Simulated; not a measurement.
# SiC (Moissanite 3C) (F-43m): notebook, part 2 of 2

Earlier steps stand in the parts before.

## (3) Band structure, HF

input.yaml reads:

```yaml
crystal:
  lattice:
    - [0.0, 2.179, 2.179]
    - [2.179, 0.0, 2.179]
    - [2.179, 2.179, 0.0]
  atoms:
    - { symbol: Si, position: [0.0, 0.0, 0.0] }
    - { symbol: C, position: [0.75, 0.75, 0.75] }
hamiltonian:
  xc: hf
  pseudopotentials: { kind: paw }
kpoints:
  mp_grid: { grid: [5, 5, 5] }
  band_path:
    path:
      - [[0.0, 0.0, 0.0], [0.5, 0.0, 0.5], [0.5, 0.25, 0.75], [0.375, 0.375, 0.75], [0.0, 0.0, 0.0], [0.5, 0.5, 0.5], [0.625, 0.25, 0.625], [0.5, 0.25, 0.75], [0.5, 0.5, 0.5], [0.375, 0.375, 0.75]]
      - [[0.625, 0.25, 0.625], [0.5, 0.0, 0.5]]
    npoints: 4
scf:
  occupations: { method: fermi_dirac, width: 0.05 }
  n_extra_bands: 6
output:
  forces: true
  stress: true
  eigenvalues: true
  fatbands: false
```

Potentials or basis: built-in PAW.

Started as:

```console
> dft run input.yaml --threads 2 --pin off --max-ram 5632MiB --backend cpu --events-out ev --progress --plain --runs-dir out
```

Output:

```text
Warning: output.stress: scf.convergence.dr2_threshold = 1e-7 eV (the SCF's general default) is looser than the 2e-10 eV advised for a printed stress (1e-10 eV for each atom of the cell: 2). What an SCF threshold leaves in a stress goes as its square root, and in the free energy as the threshold itself, and one threshold admits the most on a small cell: of the crystals measured, under no hybrid functional and no lock of the moments, on runs that ended without the residual-converged pass, on stresses that held no estimate of that error, the worst erred by over 100 MPa in a component at 1e-7 eV an atom and by under 5 at 1e-10. Set scf.convergence.dr2_threshold to 2e-10 eV or tighter. The threshold is an SCF's pass mark: one that does not reach it within its budget of iterations ends unconverged, or closes short of it on a stop that the run arms, and scf.convergence.dr2_threshold's page says what that costs each kind of run
Warning: output.stress: scf.exx.energy_threshold = 1e-6 eV is looser than the 2e-8 eV advised for a stress under a hybrid functional (1e-8 eV for each atom of the cell: 2). Every SCF of the exchange loop can meet its threshold on dr2 while the loop round them stops early: no threshold on dr2 bounds what that leaves in the stress. Set scf.exx.energy_threshold to 2e-8 eV or tighter. The threshold is the loop's pass mark: a loop that does not reach it within its budget of cycles ends unconverged, and scf.exx.energy_threshold's page has the law
Warning: RAYON_NUM_THREADS=2 ignored (pool sized by the plan → 2); use --threads N
scf.n_extra_bands = 6 over 4 filled bands (N_el = 8.0): the run solves 10 bands
Engine: dft, x86_64-unknown-linux-gnu
Pseudopotentials: kind: paw
Pseudopotential: Si, paw, valence charge 4, recommended cutoff 420 eV (normal), Si.paw
Pseudopotential: C, paw, valence charge 4, recommended cutoff 420 eV (normal), C.paw
Functional definition: HF
  exchange = exact_x
  correlation = 0
Crystal: 2 atoms, lattice volume = 20.692 Å³
Basis set: ecut = 420 eV, 411 PW (Γ)
Bands: 10, of which v1, the nominal top of the filled ones, is band 4 counted from 1 (3 counted from 0)
Symmetry: 24 space group operations
Space group: F-43m (ITA 216), of the structure as read, at distance tolerance 2.7e-5 Å
k-points: 10 of 125 (time reversal used)
Non-local potential: Si, projectors of the file, l = 0: 2, l = 1: 2, l = 2: 2
Non-local potential: C, projectors of the file, l = 0: 2, l = 1: 2, l = 2: 1
PAW form: soft (Blöchl's): semilocal exchange-correlation on the pseudo side does not see the compensation charge
PAW frozen core: Si, regenerated for the run's functional, and the local potential with it (the file was generated under x = pbe(κ = 0.804, μ = 0.2195149727645171), c = pbe(β = 0.06672455060314922))
PAW frozen core: C, regenerated for the run's functional, and the local potential with it (the file was generated under x = pbe(κ = 0.804, μ = 0.2195149727645171), c = pbe(β = 0.06672455060314922))
PAW one-centre angular grid: Si, 110 points (default); XC on 64 Gauss nodes
PAW one-centre angular grid: C, 110 points (default); XC on 64 Gauss nodes
Initial density: superposition of atomic densities (neutral atoms: chi_scale 0, normalization atom), corrected by the library's trained network
Initial wavefunctions: pseudopotential atomic-orbital guess
Functional: x = pbe(κ = 0.804, μ = 0.2195149727645171), c = none, warm-up for x = 0 pbe(κ = 0.804, μ = 0.2195149727645171) + 1 exact, c = none
SCF iter   1: F=—  HF=-866.094074 eV  |F-HF|=—  |Δ(HF+E_count)|=         —  Δρ=1.29e-2  dr2=4.02e-2  ethr=1.77e-3  ⟨swp⟩=7.7  Hψ=496  notcnv=0
preconditioner: auto → none  [insulator: Δε(μ)=2.286 eV  Ē_g=16.400 eV  σ=0.050 eV  W_gap=1.00  n_scr=0 (ndim 8)  ℏωp=23.1 eV  f_vac=0.000  D(μ)=0.00/eV (n_scr^D=0)]
iter 2 solved again at ethr=2.59e-5 eV; its pass at ethr=5.03e-4 eV (dr2=2.07e-3 eV) is discarded
SCF iter   2: F=—  HF=-866.082175 eV  |F-HF|=—  |Δ(HF+E_count)|=   1.19e-2  Δρ=3.27e-3  dr2=2.11e-3  ethr=2.59e-5  ⟨swp⟩=2.3  Hψ=395  notcnv=0  defer=2
SCF iter   3: F=-866.081634 eV  HF=-866.081644 eV  |F-HF|=1.01e-5  |Δ(HF+E_count)|=   5.31e-4  Δρ=1.10e-3  dr2=2.38e-4  ethr=2.59e-5  ⟨swp⟩=2.2  Hψ=145  notcnv=0  defer=2
SCF 1 stopped early in 3 iterations: F = -866.081634 eV  dr2 = 2.38e-4
Initial density: handed on by an earlier stage of this run
Initial wavefunctions: those handed on with the density
Functional: x = 0 pbe(κ = 0.804, μ = 0.2195149727645171) + 1 exact, c = none
Frozen-core exchange: fock
SCF iter   1: F=—  HF=-869.826209 eV  |F-HF|=—  |Δ(HF+E_count)|=         —  Δρ=1.82e-2  dr2=3.62e-2  ethr=2.97e-5  ⟨swp⟩=5.3  Hψ=453  notcnv=0
preconditioner: auto → none  [insulator: Δε(μ)=8.762 eV  Ē_g=27.799 eV  σ=0.050 eV  W_gap=1.00  n_scr=0 (ndim 8)  ℏωp=23.1 eV  f_vac=0.000  D(μ)=0.00/eV (n_scr^D=0)]
SCF iter   2: F=—  HF=-869.803342 eV  |F-HF|=—  |Δ(HF+E_count)|=   2.29e-2  Δρ=7.86e-3  dr2=3.94e-2  ethr=2.97e-5  ⟨swp⟩=3.0  Hψ=242  notcnv=0
SCF iter   3: F=—  HF=-869.913398 eV  |F-HF|=—  |Δ(HF+E_count)|=   1.10e-1  Δρ=4.95e-3  dr2=8.12e-3  ethr=2.97e-5  ⟨swp⟩=4.0  Hψ=325  notcnv=0
SCF iter   4: F=—  HF=-869.920734 eV  |F-HF|=—  |Δ(HF+E_count)|=   7.34e-3  Δρ=1.70e-3  dr2=1.98e-3  ethr=2.97e-5  ⟨swp⟩=3.0  Hψ=192  notcnv=0
SCF iter   5: F=-869.922478 eV  HF=-869.922500 eV  |F-HF|=2.27e-5  |Δ(HF+E_count)|=   1.77e-3  Δρ=3.73e-4  dr2=5.58e-5  ethr=7.84e-6  ⟨swp⟩=3.0  Hψ=234  notcnv=0
SCF 2 stopped early in 5 iterations: F = -869.922478 eV  dr2 = 5.58e-5
hybrid outer 1: dexx = +1.809e-1 eV, tail = 6.80e-4 eV
Frozen-core exchange: fock
SCF iter   1: F=—  HF=-869.922155 eV  |F-HF|=—  |Δ(HF+E_count)|=         —  Δρ=5.18e-4  dr2=7.04e-5  ethr=4.25e-5  ⟨swp⟩=2.9  Hψ=226  notcnv=0
preconditioner: auto → none  [insulator: Δε(μ)=9.300 eV  Ē_g=27.921 eV  σ=0.050 eV  W_gap=1.00  n_scr=0 (ndim 8)  ℏωp=23.1 eV  f_vac=0.000  D(μ)=0.00/eV (n_scr^D=0)]
SCF iter   2: F=—  HF=-869.922173 eV  |F-HF|=—  |Δ(HF+E_count)|=   1.73e-5  Δρ=3.44e-4  dr2=2.55e-5  ethr=5.44e-7  ⟨swp⟩=2.6  Hψ=148  notcnv=0
SCF iter   3: F=—  HF=-869.922164 eV  |F-HF|=—  |Δ(HF+E_count)|=   9.14e-6  Δρ=2.26e-4  dr2=2.01e-5  ethr=2.94e-7  ⟨swp⟩=3.0  Hψ=180  notcnv=0
SCF iter   4: F=—  HF=-869.922163 eV  |F-HF|=—  |Δ(HF+E_count)|=   1.01e-6  Δρ=1.11e-4  dr2=4.23e-6  ethr=1.39e-7  ⟨swp⟩=2.0  Hψ=140  notcnv=0
SCF iter   5: F=—  HF=-869.922162 eV  |F-HF|=—  |Δ(HF+E_count)|=   6.72e-7  Δρ=2.33e-5  dr2=1.75e-7  ethr=3.18e-8  ⟨swp⟩=2.0  Hψ=143  notcnv=0
SCF iter   6: F=-869.922162 eV  HF=-869.922162 eV  |F-HF|=6.31e-10  |Δ(HF+E_count)|=   2.40e-8  Δρ=1.77e-6  dr2=1.30e-9  ethr=1.32e-9  ⟨swp⟩=3.1  Hψ=228  notcnv=0
SCF 3 converged in 6 iterations: F = -869.922162 eV  dr2 = 1.30e-9
  Residual-converged pass: ⟨swp⟩=3.0  Hψ=176  notcnv=0  max |occ|·‖R‖ = 2.2e-6 eV (tolerance 2.4e-6 eV)  dr2=1.27e-9  dr2_onsite=2.08e-11  max |Δocc| = 0.0e0
hybrid outer 2: dexx = +5.770e-5 eV, tail = 3.25e-6 eV, Δε = 2.06e-2 eV (about 1.77e-3 eV left of the loop's levels)
Frozen-core exchange: fock
SCF iter   1: F=—  HF=-869.922181 eV  |F-HF|=—  |Δ(HF+E_count)|=         —  Δρ=4.87e-5  dr2=2.78e-7  ethr=2.03e-7  ⟨swp⟩=3.2  Hψ=235  notcnv=0
preconditioner: auto → none  [insulator: Δε(μ)=9.302 eV  Ē_g=27.924 eV  σ=0.050 eV  W_gap=1.00  n_scr=0 (ndim 8)  ℏωp=23.1 eV  f_vac=0.000  D(μ)=0.00/eV (n_scr^D=0)]
SCF iter   2: F=—  HF=-869.922181 eV  |F-HF|=—  |Δ(HF+E_count)|=   1.29e-9  Δρ=2.69e-5  dr2=7.27e-8  ethr=2.94e-9  ⟨swp⟩=2.6  Hψ=149  notcnv=0
SCF iter   3: F=—  HF=-869.922181 eV  |F-HF|=—  |Δ(HF+E_count)|=   2.64e-8  Δρ=1.06e-5  dr2=3.85e-8  ethr=8.90e-10  ⟨swp⟩=3.0  Hψ=177  notcnv=0
SCF iter   4: F=-869.922181 eV  HF=-869.922181 eV  |F-HF|=1.58e-9  |Δ(HF+E_count)|=   8.88e-9  Δρ=2.99e-6  dr2=2.44e-9  ethr=3.10e-10  ⟨swp⟩=2.3  Hψ=148  notcnv=0  defer=1
SCF 4 converged in 4 iterations: F = -869.922181 eV  dr2 = 2.44e-9
  Residual-converged pass: ⟨swp⟩=2.9  Hψ=158  notcnv=0  max |occ|·‖R‖ = 2.4e-6 eV (tolerance 2.4e-6 eV)  dr2=2.36e-9  dr2_onsite=4.11e-11  max |Δocc| = 0.0e0
hybrid outer 3: dexx = +2.705e-7 eV, tail = 2.85e-8 eV, Δε = 3.99e-4 eV (about 4.64e-5 eV left of the loop's levels), ΔF = 5.55e-17 eV/Å (tail 6.70e-17)
NSCF: frozen V_eff on 42 k-points
hybrid SCF converged: 3 outer / 15 inner (+3 warm-up), last move |dexx| = 2.71e-7 eV, tail = 2.85e-8 eV
Stability not checked: this state was not tested for a lower state beside it, because the functional holds exact exchange (a hybrid, or Hartree-Fock), whose exchange loop this test does not read (fock_operator; see scf.lower_state_search)
Free energy (F): -869.922181 eV
Frozen-core exchange: fock
Harris-Foulkes:  -869.922181 eV  (|F-HF|=1.58e-9)
Internal energy: -869.922181 eV  (E = F + TS)
E sigma→0 (E₀):  -869.922181 eV
Fermi energy:    11.314391 eV
--- Per-component energies (eV) ---
  E_band       = -11.226239
  E_kinetic    = 137.276949
  E_local      = -103.184303  (includes V_loc(G=0)·N_el)
  E_nonlocal   = 47.945848
  E_hartree    = 33.592100
  E_xc         = 0.000000
  E_vxc        = 0.000000  (∫ρ·V_xc dr)
  E_exx        = -75.077054  (= α·E_x^exact, valence–valence)
  E_paw        = -625.454044  (= ΣΔE_a)
  E_vpaw       = -10.294130  (= ΣTr[D̂ρ^β])
  E_aug_tail   = 0.000011  (compensation charges beyond the density's cutoff)
  E_ewald      = -284.783780
  E_core_change = -0.237905  (= ΣΔE_core)
  E_smearing   = -0.000000  (= −TS)
  E_closure    = -0.000002  (closes the sum)
  Σ components = -869.922181   (vs F -869.922181, Δ=0.00e0)
--- Forces (eV/Å), atoms counted from 1 ---
  atom   1  Si    -0.00000000     0.00000000    -0.00000000
  atom   2  C      0.00000000    -0.00000000     0.00000000
  max |Σ_I F_I| component: 7.40e-17 eV/Å
--- Stress (GPa, compression-positive) ---
        1.521063      -0.000000      -0.000000
       -0.000000       1.521063       0.000000
       -0.000000       0.000000       1.521063
  P = ⅓ Tr σ = 1.5211 GPa (15.211 kbar)
--- Band table (eV; the first three rows and the last of 10) ---
  k-point 0: bands = ["-14.7273", "6.6805", "6.6805", "6.6805", "21.8807", "22.7046", "22.7046", "22.7046", "30.8626", "30.8626"]
  k-point 1: bands = ["-13.7076", "2.5604", "6.1075", "6.1075", "21.5101", "23.5121", "23.5121", "24.9495", "28.9411", "28.9411"]
  k-point 2: bands = ["-11.0374", "-3.4158", "5.3598", "5.3598", "20.6764", "22.7418", "22.7418", "26.4135", "32.5918", "32.5918"]
  k-point 9: bands = ["-8.9710", "-2.4485", "0.3707", "2.3139", "19.6552", "23.7040", "24.7962", "29.1527", "30.9327", "33.8605"]
```

Run time: 55 s. Hardware: 2 threads of Intel Xeon at 2.70GHz, shared host; peak memory 0.48 GiB.

Results:

* Free energy: -869.9222 eV
* Pressure: 1.5 GPa
* Band gap along the path: 8.72 eV, indirect (least direct gap 13.00 eV)

Levels at the corners of the path, in eV from the valence-band top:
| point | band 1 | band 2 | band 3 | band 4 | band 5 | band 6 | band 7 | band 8 |
| --- | --- | --- | --- | --- | --- | --- | --- | --- |
| Γ | -21.41 | 0.00 | 0.00 | 0.00 | 15.20 | 16.02 | 16.02 | 16.02 |
| X | -15.00 | -10.48 | -4.28 | -4.28 | 8.72 | 12.21 | 25.09 | 25.09 |
| W | -14.75 | -9.42 | -6.56 | -5.87 | 13.34 | 18.50 | 18.94 | 19.22 |
| K | -15.02 | -9.77 | -7.18 | -3.47 | 10.81 | 16.53 | 22.01 | 22.90 |
| Γ | -21.41 | 0.00 | 0.00 | 0.00 | 15.20 | 16.02 | 16.02 | 16.02 |
| L | -16.86 | -11.42 | -1.42 | -1.42 | 13.90 | 15.84 | 15.84 | 19.67 |
| U | -15.02 | -9.77 | -7.18 | -3.47 | 10.81 | 16.53 | 22.01 | 22.90 |
| W | -14.75 | -9.42 | -6.56 | -5.87 | 13.34 | 18.50 | 18.94 | 19.22 |
| L | -16.86 | -11.42 | -1.42 | -1.42 | 13.90 | 15.84 | 15.84 | 19.67 |
| K | -15.02 | -9.77 | -7.18 | -3.47 | 10.81 | 16.53 | 22.01 | 22.90 |
| U | -15.02 | -9.77 | -7.18 | -3.47 | 10.81 | 16.53 | 22.01 | 22.90 |
| X | -15.00 | -10.48 | -4.28 | -4.28 | 8.72 | 12.21 | 25.09 | 25.09 |

Caveat: the k mesh is coarse (spacing up to 0.50 Å⁻¹), so the values aren't converged, least of all with exact exchange; the PAW data sets come from PBE, with cores solved anew for the run's functional, which leaves a small shift of forces and pressure; the thresholds are loose for stress.
